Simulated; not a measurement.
AlP: Al vacancy

Method: DFT PBE, scalar-relativistic, plane waves, PAW. Run with 420 eV cutoff, 2×2×2 k-mesh, shifted by half a step, Gaussian smearing of 0.01 eV, collinear spin.

Host crystal, relaxed:

```
Al P
1.0
     3.88762    0.00000    0.00000
    -1.94381    3.36678    0.00000
     0.00000    0.00000    6.38084
Al P
2 2
Direct
  0.33333 0.66667 0.00005
  0.66667 0.33333 0.50005
  0.33333 0.66667 0.37495
  0.66667 0.33333 0.87495
```

Supercell of 48 atoms, rows in host cell vectors: -2 0 -1; 2 2 -1; 0 -2 -1. Atoms relax at the host's cell, keeping the symmetry that the supercell leaves at the site. The cell is small, so energies carry finite-size errors of tenths of an eV. The host's Kohn–Sham gap is 1.96 eV. Atoms are taken from and returned to the elements' standard states. Charged cells are corrected for image charges with the computed static dielectric tensor (mean 10.5) and aligned with the host's potential at far atoms (alignment terms reach 0.44 eV). No band-filling term is added, and the Fermi level counts from the host's valence band top.

Starting moments were lost in some runs.

Defect: Al vacancy set at (0.333, 0.667, 0.000) of the host cell. Before relaxation its nearest neighbours are 3 P at 2.38 Å, 1 P at 2.39 Å.

```json
{"charge": "0", "E_f at the valence band top (eV)": "5.10", "over the neutral state (eV)": "0.00", "moment (μB)": "3.00", "largest move (Å)": "0.03", "atoms near the site": "3 P at 2.36 Å, 1 P at 2.39 Å"}
{"charge": "-1", "E_f at the valence band top (eV)": "5.54", "over the neutral state (eV)": "0.44", "moment (μB)": "2.00", "largest move (Å)": "0.08", "atoms near the site": "4 P at 2.31 Å"}
{"charge": "-2", "E_f at the valence band top (eV)": "6.41", "over the neutral state (eV)": "1.31", "moment (μB)": "1.00", "largest move (Å)": "0.13", "atoms near the site": "1 P at 2.26 Å, 3 P at 2.28 Å"}
{"charge": "-3", "E_f at the valence band top (eV)": "7.65", "over the neutral state (eV)": "2.55", "moment (μB)": "0.00", "largest move (Å)": "0.13", "atoms near the site": "3 P at 2.25 Å, 1 P at 2.28 Å"}
```

Among the charges computed the stable one is 0 at the valence band top, changing to -1 at 0.44 eV, changing to -2 at 0.87 eV, changing to -3 at 1.24 eV. In charge -2 the cell has partly filled bands: a level of the defect may be part filled, the carrier may sit in the host's bands, or levels may cross between the k points, so transitions that involve it are doubtful.

Cost: 7 of the runs behind this took 1.9 s to 3.8 min of wall time each (median 1.9 min), on 1 to 4 threads of Arm Neoverse V1 or Intel Xeon 6975P-C (Granite Rapids), where recorded. Of these: PBE single point (48 atoms), 4.6 s on 4 threads; PBE relaxation (4 runs, 47 atoms), 1.9 to 3.8 min each on 4 threads. Launch command of the longest: `dft run input.yaml --threads 4 --pin off --max-ram 6144MiB --backend cpu --events-out ev --progress --plain --runs-dir out`. Each time covers all that its run computed. Some machines were shared, so the times are rough. The program was a development build.
